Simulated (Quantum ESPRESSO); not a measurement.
# AlAs (F-43m) in Quantum ESPRESSO: settings compared, part 2 of 5

Quantum ESPRESSO 7.5. The steps go on from the part before.

## (3) Phonons, PBE+D3(BJ)

Contents of pw.in:

```
&CONTROL
  calculation = 'scf'
  prefix = 'pwscf'
  outdir = './tmp'
  pseudo_dir = './pseudo'
  tprnfor = .true.
  tstress = .true.
  disk_io = 'low'
/
&SYSTEM
  ibrav = 0
  nat = 2
  ntyp = 2
  ecutwfc = 84
  nbnd = 15
  occupations = 'smearing'
  smearing = 'fd'
  degauss = 0.00367493
  vdw_corr = 'grimme-d3'
  dftd3_version = 4
  dftd3_threebody = .false.
/
&ELECTRONS
  conv_thr = 4d-10
  electron_maxstep = 120
  mixing_beta = 0.5
/
ATOMIC_SPECIES
As    74.9216 As.upf
Al    26.9815 Al.upf
CELL_PARAMETERS angstrom
   0.0000000000    2.8304000000    2.8304000000
   2.8304000000    0.0000000000    2.8304000000
   2.8304000000    2.8304000000    0.0000000000
ATOMIC_POSITIONS crystal
As     0.7500000000    0.7500000000    0.7500000000
Al     0.0000000000    0.0000000000    0.0000000000
K_POINTS automatic
6 6 6 1 1 1
```

Contents of relax.in:

```
&CONTROL
  calculation = 'vc-relax'
  prefix = 'pwscf'
  outdir = './tmp'
  pseudo_dir = './pseudo'
  tprnfor = .true.
  tstress = .true.
  disk_io = 'low'
  nstep = 40
  forc_conv_thr = 0.0001
  etot_conv_thr = 1d-06
/
&SYSTEM
  ibrav = 0
  nat = 2
  ntyp = 2
  ecutwfc = 84
  nbnd = 15
  occupations = 'smearing'
  smearing = 'fd'
  degauss = 0.00367493
  vdw_corr = 'grimme-d3'
  dftd3_version = 4
  dftd3_threebody = .false.
/
&ELECTRONS
  conv_thr = 4d-10
  electron_maxstep = 120
  mixing_beta = 0.5
/
&IONS
  ion_dynamics = 'bfgs'
/
&CELL
  cell_dynamics = 'bfgs'
  press = 0
  press_conv_thr = 0.2
/
ATOMIC_SPECIES
As    74.9216 As.upf
Al    26.9815 Al.upf
CELL_PARAMETERS angstrom
   0.0000000000    2.8304000000    2.8304000000
   2.8304000000    0.0000000000    2.8304000000
   2.8304000000    2.8304000000    0.0000000000
ATOMIC_POSITIONS crystal
As     0.7500000000    0.7500000000    0.7500000000
Al     0.0000000000    0.0000000000    0.0000000000
K_POINTS automatic
6 6 6 1 1 1
```

Contents of scf2.in:

```
&CONTROL
  calculation = 'scf'
  prefix = 'pwscf'
  outdir = './tmp'
  pseudo_dir = './pseudo'
  tprnfor = .true.
  tstress = .true.
  disk_io = 'low'
/
&SYSTEM
  ibrav = 0
  nat = 2
  ntyp = 2
  ecutwfc = 84
  nbnd = 15
  occupations = 'fixed'
  vdw_corr = 'grimme-d3'
  dftd3_version = 4
  dftd3_threebody = .false.
/
&ELECTRONS
  conv_thr = 1d-13
  electron_maxstep = 120
  mixing_beta = 0.5
  startingpot = 'file'
  startingwfc = 'file'
/
ATOMIC_SPECIES
As    74.9216 As.upf
Al    26.9815 Al.upf
CELL_PARAMETERS angstrom
   0.0000000000    2.8321106864    2.8321106864
   2.8321106864    0.0000000000    2.8321106864
   2.8321106864    2.8321106864    0.0000000000
ATOMIC_POSITIONS crystal
As     0.7500000000    0.7500000000    0.7500000000
Al     0.0000000000    0.0000000000    0.0000000000
K_POINTS automatic
6 6 6 1 1 1
```

Contents of d3hess.in:

```
&INPUT
  prefix = 'pwscf'
  outdir = './tmp'
  step = 0.001
/
```

Contents of ph.in:

```
phonons of AlAs
&INPUTPH
  prefix = 'pwscf'
  outdir = './tmp'
  tr2_ph = 1d-16
  fildyn = 'dyn'
  niter_ph = 60
  alpha_mix(1) = 0.7
  epsil = .true.
/
0.0000000000 0.0000000000 0.0000000000
```

Contents of dynmat.in:

```
&INPUT
  fildyn = 'dyn'
  asr = 'crystal'
  lperm = .true.
  filout = 'dynmat.disp'
  fileig = 'dynmat.eig'
/
```

Contents of dynmat_lo.in:

```
&INPUT
  fildyn = 'dyn'
  asr = 'crystal'
  filout = 'dynmat_lo.disp'
  fileig = 'dynmat_lo.eig'
  q(1) = 0
  q(2) = 0
  q(3) = 1
/
```

Potentials or basis: PseudoDojo 0.4.1 SR PBE standard.

The run is started by

```bash
OMP_NUM_THREADS=1 pw.x -in pw.in > pw.out
OMP_NUM_THREADS=1 pw.x -in relax.in > relax.out
OMP_NUM_THREADS=1 pw.x -in scf2.in > scf2.out
OMP_NUM_THREADS=1 d3hess.x -in d3hess.in > d3hess.out
OMP_NUM_THREADS=1 ph.x -in ph.in > ph.out
OMP_NUM_THREADS=1 dynmat.x -in dynmat.in > dynmat.out
OMP_NUM_THREADS=1 dynmat.x -in dynmat_lo.in > dynmat_lo.out
```

pw.out:

```text
This program is part of the open-source Quantum ESPRESSO suite
     for quantum simulation of materials; please cite
[... 9 lines left out ...]
     --------------------
     sticks:   dense  smooth     PW     G-vecs:    dense   smooth      PW
     Sum        1333    1333    385                31879    31879    5065

     Using Slab Decomposition

     bravais-lattice index     =            0
     lattice parameter (alat)  =       7.5642  a.u.
     unit-cell volume          =     306.0343 (a.u.)^3
     number of atoms/cell      =            2
     number of atomic types    =            2
     number of electrons       =        18.00
     number of Kohn-Sham states=           15
     kinetic-energy cutoff     =      84.0000  Ry
     charge density cutoff     =     336.0000  Ry
     scf convergence threshold =      4.0E-10
     mixing beta               =       0.5000
     number of iterations used =            8  plain     mixing
     Exchange-correlation= PBE
                           (   1   4   3   4   0   0   0)

     celldm(1)=   7.564177  celldm(2)=   0.000000  celldm(3)=   0.000000
     celldm(4)=   0.000000  celldm(5)=   0.000000  celldm(6)=   0.000000

     crystal axes: (cart. coord. in units of alat)
               a(1) = (   0.000000   0.707107   0.707107 )
               a(2) = (   0.707107   0.000000   0.707107 )
               a(3) = (   0.707107   0.707107   0.000000 )

     reciprocal axes: (cart. coord. in units 2 pi/alat)
               b(1) = ( -0.707107  0.707107  0.707107 )
[... 103 lines left out ...]
     Davidson diagonalization with overlap
     ethr =  1.00E-02,  avg # of iterations =  6.2

     Threshold (ethr) on eigenvalues was too large:
     Diagonalizing with lowered threshold

     Davidson diagonalization with overlap
     ethr =  3.55E-04,  avg # of iterations =  3.1

     total energy              =    -216.88041581 Ry
     estimated scf accuracy    <       0.06408465 Ry
[... 50 lines left out ...]
     iteration #  9     ecut=    84.00 Ry     beta= 0.50
     Davidson diagonalization with overlap
     ethr =  1.99E-11,  avg # of iterations =  2.0

     End of self-consistent calculation

          k = 0.0589 0.0589 0.0589 (  3927 PWs)   bands (ev):

   -27.9610 -27.9609 -27.9609 -27.9497 -27.9497  -5.3021   5.7180   6.4229
     6.4229   9.0720  10.9140  10.9345  10.9345  15.1938  15.1942
[... 73 lines left out ...]
   -27.9616 -27.9591 -27.9591 -27.9502 -27.9489  -3.4573   1.1900   4.0827
     4.3948   8.1851   9.1545  16.0814  16.1688  17.6216  18.5326

          k =-0.5303 0.1768-0.0589 (  3992 PWs)   bands (ev):

   -27.9612 -27.9596 -27.9594 -27.9500 -27.9491  -3.7518   1.6575   3.8907
     4.5611   9.1797  10.4882  13.0029  14.8668  16.8201  17.8883

          k =-0.4125 0.0589 0.0589 (  3992 PWs)   bands (ev):
[... 51 lines left out ...]
   -27.9606 -27.9601 -27.9598 -27.9496 -27.9494  -3.8081   1.1669   4.2095
     5.3851   9.5740  11.2729  12.0849  14.6656  15.9051  16.3318

     the Fermi energy is     7.2982 ev

!    total energy              =    -216.88640801 Ry
     estimated scf accuracy    <          2.5E-10 Ry
     smearing contrib. (-TS)   =      -0.00000000 Ry
     internal energy E=F+TS    =    -216.88640801 Ry

     The total energy is F=E-TS. E is the sum of the following terms:
     one-electron contribution =    -135.00381203 Ry
     hartree contribution      =      74.91131353 Ry
     xc contribution           =     -49.70855994 Ry
     ewald contribution        =    -107.03872604 Ry
     DFT-D3 Dispersion         =      -0.04662352 Ry

     convergence has been achieved in   9 iterations

     Forces acting on atoms (cartesian axes, Ry/au):

     atom    1 type  1   force =     0.00000000    0.00000000    0.00000000
     atom    2 type  2   force =    -0.00000000   -0.00000000   -0.00000000

     Total force =     0.000000     Total SCF correction =     0.000000

     Computing stress (Cartesian axis) and pressure

          total   stress  (Ry/bohr**3)                   (kbar)     P=        1.31
   0.00000888  -0.00000000  -0.00000000            1.31       -0.00       -0.00
  -0.00000000   0.00000888  -0.00000000           -0.00        1.31       -0.00
  -0.00000000  -0.00000000   0.00000888           -0.00       -0.00        1.31

=------------------------------------------------------------------------------=
   JOB DONE.
=------------------------------------------------------------------------------=
```

relax.out:

```text
This program is part of the open-source Quantum ESPRESSO suite
     for quantum simulation of materials; please cite
[... 9 lines left out ...]
     --------------------
     sticks:   dense  smooth     PW     G-vecs:    dense   smooth      PW
     Sum        1333    1333    385                31879    31879    5065
[... 1488 lines left out ...]
   0.00000002   0.00000000   0.00000000            0.00        0.00        0.00
   0.00000000   0.00000002   0.00000000            0.00        0.00        0.00
   0.00000000   0.00000000   0.00000002            0.00        0.00        0.00

=------------------------------------------------------------------------------=
   JOB DONE.
=------------------------------------------------------------------------------=
```

Run time: 8.8 min. Hardware: 1 thread of Intel Xeon Platinum 8488C (Sapphire Rapids), shared host; peak memory 0.1 GiB.

What came out:

```
Free energy                                             : -2950.8899 eV
Relaxed volume                                          : 22.72 Å³/atom
Relaxed cell                                            : a = 4.005 Å, b = 4.005 Å, c = 4.005 Å, α = 60.00°, β = 60.00°, γ = 60.00°
Space group after relaxing (to 0.05 Å)                  : F-43m (No. 216)
Pressure after relaxing                                 : 0.0 GPa
Electronic dielectric tensor (diagonal)                 : 9.29
Born charges (mean of the diagonal)                     : As -2.12; Al +2.11 e
Highest phonon frequency at Γ, LO-TO splitting left out : 360 cm⁻¹
Static dielectric tensor (diagonal)                     : 11.17
```

Final structure:
```
CELL_PARAMETERS angstrom
0.00000 2.83211 2.83211
2.83211 0.00000 2.83211
2.83211 2.83211 0.00000
ATOMIC_POSITIONS crystal
As 0.75000 0.75000 0.75000
Al 0.00000 0.00000 0.00000
```

Phonon frequencies in cm⁻¹ (negative: imaginary):
| q point | frequencies |
| --- | --- |
| (0.000, 0.000, 0.000) | 1 1 1 360 360 360 |

Electronic dielectric tensor:
```
9.29 0.00 0.00
0.00 9.29 0.00
0.00 0.00 9.29
```

Born effective charge tensors (e):
atom 1, As
```
-2.12  0.00  0.00
 0.00 -2.12  0.00
 0.00  0.00 -2.12
```
atom 2, Al
```
2.11 0.00 0.00
0.00 2.11 0.00
0.00 0.00 2.11
```

Optical modes at Γ, degenerate ones joined, polar ones without the macroscopic field:
```tsv
cm⁻¹	components	symmetry	active in	IR intensity, summed ((D/Å)²/amu)
360	3	T2	IR and Raman	15.62
```

Zone-centre frequencies without and with the macroscopic field along z (cm⁻¹):
```csv
,optical modes in rising order
without,360 360 360
with the field,360 360 395
```

Static dielectric tensor, electrons and zone-centre modes:
```
11.17  0.00  0.00
 0.00 11.17  0.00
 0.00  0.00 11.17
```

(Part 2 of 5 ends here.)
